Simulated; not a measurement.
What DFT gives for Cs2SiF6

```
Si Cs F
1.0
     0.00000    4.43808    4.43808
     4.43808    0.00000    4.43808
     4.43808    4.43808    0.00000
Si Cs F
1 2 6
Direct
  0.00000 0.00000 0.00000
  0.25000 0.25000 0.25000
  0.75000 0.75000 0.75000
  0.79000 0.21000 0.21000
  0.21000 0.79000 0.21000
  0.21000 0.79000 0.79000
  0.79000 0.21000 0.79000
  0.21000 0.21000 0.79000
  0.79000 0.79000 0.21000
```

Level: PBE, no spin polarisation; 420 eV; 5×5×5 Γ-centred mesh; fermi-dirac occupations (width 0.1 eV); the program, fixed geometry.

- Charges: Bader charges in e: Cs +0.93, Si +3.17, F -0.84. In the mean Si gives up most and F takes most.
- Forces: The largest is on F6 (and as large on other atoms): 2.54 eV/Å, components (2.54, 0.00, 0.00). It makes 0° with the line to a nearest neighbour, Si1 at 1.86 Å, pointing towards it.
- Electronic structure: The gap is 6.26 eV, direct at the points sampled.
- Formation energy: -3.01 eV an atom against the elements' usual phases (free molecules for gases, crystals otherwise, with no correction for O₂ or N₂), so it is bound against them; other compounds may still compete. Relaxing would lower it.
- Stress: The pressure is -6.5 GPa (compression positive), so with the atoms held at these fractions the cell would first shrink; the forces are large, so a full relaxation may end otherwise.

Origin: a database entry at a rescaled volume. Caveats: forces this large suggest misplaced atoms in the database entry; atoms or cell far from equilibrium.

The run behind this (9 atoms in its input) took 72 s of wall time on one thread of Intel Xeon Platinum 8375C (Ice Lake). Launch command: `dft run input.yaml --threads 1 --pin off --max-ram 2560MiB --backend cpu --events-out ev --progress --plain --runs-dir out`. The host was shared with other jobs. The program was a development build.
